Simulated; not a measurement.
NaOH (started from an entry of an open crystallographic database) with hydrogen sites as listed, relaxed with r2SCAN+rVV10: space group P2_1/m (No. 11), monoclinic; a = 3.327 Å, b = 3.469 Å, c = 5.141 Å, β = 101.3° in the conventional setting, 9.70 Å³ an atom. Around Na lie 5 O at 2.31–2.50 Å and 3 H at 2.38–2.43 Å; around H lie 1 O at 0.96 Å and 3 Na at 2.38–2.43 Å; around O lie 1 H at 0.96 Å and 5 Na at 2.31–2.50 Å. The primitive cell holds 6 atoms in 58.18 Å³. The values are computed, spin-unpolarised, and not measurements.

Computed values: PBE gives a gap of 3.61 eV and PBE0 (25 % exact exchange) 6.11 eV; one over PBE's mean ε∞ is 0.412. HSE06 (4×4×4) gives a least gap of 5.37 eV, direct.

Question: What is the density?

Answer: The cell holds 2 Na, 2 H, 2 O: M = 2×22.990 + 2×1.008 + 2×15.999 = 79.99 u in V = 58.18 Å³. ρ = 1.66054 × M/V = 1.66054 × 79.99/58.18 = 2.283 g/cm³, for the static r2SCAN+rVV10 lattice.

Question: Taking the gap as linear in the share of unscreened exchange, estimate the gap of the hybrid whose share is 1/ε∞.

Answer: The slope is (6.11 − 3.61)/0.25 = 10.00 eV per unit share, so E_g ≈ 3.61 + 10.00 × 0.412 = 7.73 eV. The run with that share gives 7.80 eV (4×4×4 mesh), +0.07 eV from the straight line.

Question: At what wavelength does absorption set in by HSE06, excitons left aside?

Answer: λ = 1239.84 eV nm/E: 231 nm for the least gap. That lies in the ultraviolet, so by this gap the crystal is transparent to visible light.

The meshes of the hybrids are coarse, so their gaps aren't converged to the digits shown.

Cost: 8 timed runs behind this (inputs of 6 atoms) needed 3.7 to 54 s of wall time each (median 34 s), on 2 threads of AMD EPYC 7R13 (Zen 3), plus one NVIDIA H100 GPU for 4 of the runs. Among them: PBE band structure, 3.8 s on 2 threads; r2SCAN+rVV10 relaxation, 54 s on 2 threads. The times give a sense of scale, and aren't a controlled comparison. The hosts were shared with other jobs. The program was a development build.
